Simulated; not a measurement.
Input and command of a plane-wave DFT calculation:

```yaml
crystal:
  lattice:
    - [0.0, 3.18997017, 3.18997017]
    - [6.37994034, 3.18997017, 3.18997017]
    - [6.37994034, 6.37994034, 0.0]
  atoms:
    - { symbol: Mn, position: [0.0, 0.0, 0.0], spin: 4.0 }
    - { symbol: Te, position: [0.25, 0.25, 0.0] }
    - { symbol: Mn, position: [0.0, 0.0, 0.5], spin: -4.0 }
    - { symbol: Te, position: [0.25, 0.25, 0.5] }
basis:
  ecutwfc: 420
kpoints:
  mp_grid: { grid: [12, 12, 6] }
hamiltonian:
  xc: pbe
scf:
  occupations: { method: gaussian, width: 0.1 }
  lower_state_search: "off"
output:
  forces: true
  stress: true
  eigenvalues: true
  populations: true
magnetization:
  spin_polarized: true
```

```bash
dft run input.yaml --threads 1 --pin off --max-ram 2560MiB --backend cpu --events-out ev --progress --plain --runs-dir out
```

Processor: Intel(R) Xeon(R) Platinum 8488C (Sapphire Rapids), 1 thread, on a host shared with other jobs.

Q: How long does it run, and how much memory does it take?

A: About 71 s on 1 thread of Intel(R) Xeon(R) Platinum 8488C (Sapphire Rapids) (shared host), peak memory 0.86 GiB. It solves 42 bands at 100 k points (the mesh reduced by the symmetry that the task leaves, which can be less than the crystal's) with about 2509 plane waves, in 13 SCF iterations.
